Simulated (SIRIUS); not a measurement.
The system is TiSi.

```
Ti Si
1.0
     3.79895    0.00000    0.00000
     0.00000    1.80670    2.13948
     0.00000   -1.80670    2.13948
Ti Si
1 1
Direct
  0.00000 0.04484 0.04484
  0.50000 0.55666 0.55666
```

The cell comes from a database or a generator and needn't be the stable form of this composition.

Base run:

| Quantity | Value |
| --- | --- |
| Program | SIRIUS 7.10.0 |
| Functional | PBE |
| Potentials or basis | PseudoDojo 0.5 PBE stringent (scalar relativistic) |
| Cutoff | 1152 eV |
| Density cutoff | 4606 eV |
| k mesh | 7 × 10 × 10 |
| Occupations | fermi-dirac, width 0.05 eV |
| Spin | no spin polarisation |

Its results: band gap on the k mesh none (metal or under the smearing width); pressure -0.2 GPa; largest force 0.045 eV/Å.

Task: The run is repeated on the same cell with these changes: potentials or basis from PseudoDojo 0.5 PBE stringent (scalar relativistic) to JTH 2.0 PBE (PAW); cutoff from 1152 eV to 557 eV; density cutoff from 4606 eV to 5442 eV. What comes out?

Result: Band gap on the k mesh none (metal or under the smearing width); pressure 0.3 GPa; largest force 0.046 eV/Å.

Timing: of two timed runs behind this (PBE single point; inputs of 2 atoms), the shorter needed 61 s of wall time and the longer 80 s, on one thread of Arm Neoverse V2. The hosts were shared with other jobs, which can slow a run.
